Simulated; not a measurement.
# An input for VN

VN is taken as a measured crystal structure (space group Fm-3m), 2 atoms in the cell. Source: COD entry 1538055; the sample's temperature and pressure aren't taken into account, and it need not be the stable phase.

Level of theory: DFT, PBE, PAW, plane waves, scalar-relativistic.

```yaml
crystal:
  lattice:
    - [0.0, 2.062, 2.062]
    - [2.062, 0.0, 2.062]
    - [2.062, 2.062, 0.0]
  atoms:
    - { symbol: V, position: [0.5, 0.5, 0.5], spin: 2.0 }
    - { symbol: "N", position: [0.0, 0.0, 0.0] }
magnetization:
  spin_polarized: true
hamiltonian:
  xc: pbe
  pseudopotentials: { kind: paw }
basis:
  ecutwfc: 420
kpoints:
  mp_grid: { grid: [8, 8, 8] }
scf:
  occupations: { method: fixed }
  lower_state_search: "off"
  max_iter: 30
output:
  forces: true
  stress: true
```

A small moment in a metal is sensitive to the mesh and the smearing. With one magnetic atom in the cell its copies can only be parallel; orders in a larger cell may lie lower. Only one magnetic start was run, with no search, so the state need not be the lowest.

Launched as:
```sh
dft run input.yaml --threads 2 --pin off --max-ram 5120MiB --backend cpu --events-out ev --progress --plain --runs-dir out
```

Machine: 2 threads of Arm Neoverse V1 (shared host).

Q: Does the program run this input?

A: No, it refuses it: inconsistent input (scf.occupations.method, magnetization): a σ = 0 step fill (method: fixed, or a smearing width below the step floor) with no hard lock on the total moment puts the same N_el/2 bands in each spin channel, which gives a total moment of zero, but the starting moments sum to +2.0000 μB; make the starting moments (crystal.atoms[].spin / magnetization.per_species / magnetization.initial_magnetization) sum to zero, or set magnetization.spin_locking.lock_magnetization: hard with an even integer magnetization.initial_magnetization, or use a smearing method with a finite width, such as fermi_dirac

Q: What has to change?

A: The setting at fault is “fixed occupations”: with Gaussian smearing of 0.02 eV and the automatic number of bands the same cell converges in 22 iterations, spin-polarised, site moments V1 0.13 μB, total 0.17 μB per cell, no gap on the k-mesh. Changes that cure it: Fermi–Dirac smearing of 0.1 eV (20 iterations, free energy shifted by -16.8 meV/atom, zero-width estimate shifted by -2.0 meV/atom, pressure -1.3 GPa against -1.6, moments V1 0.00 μB against V1 0.13).
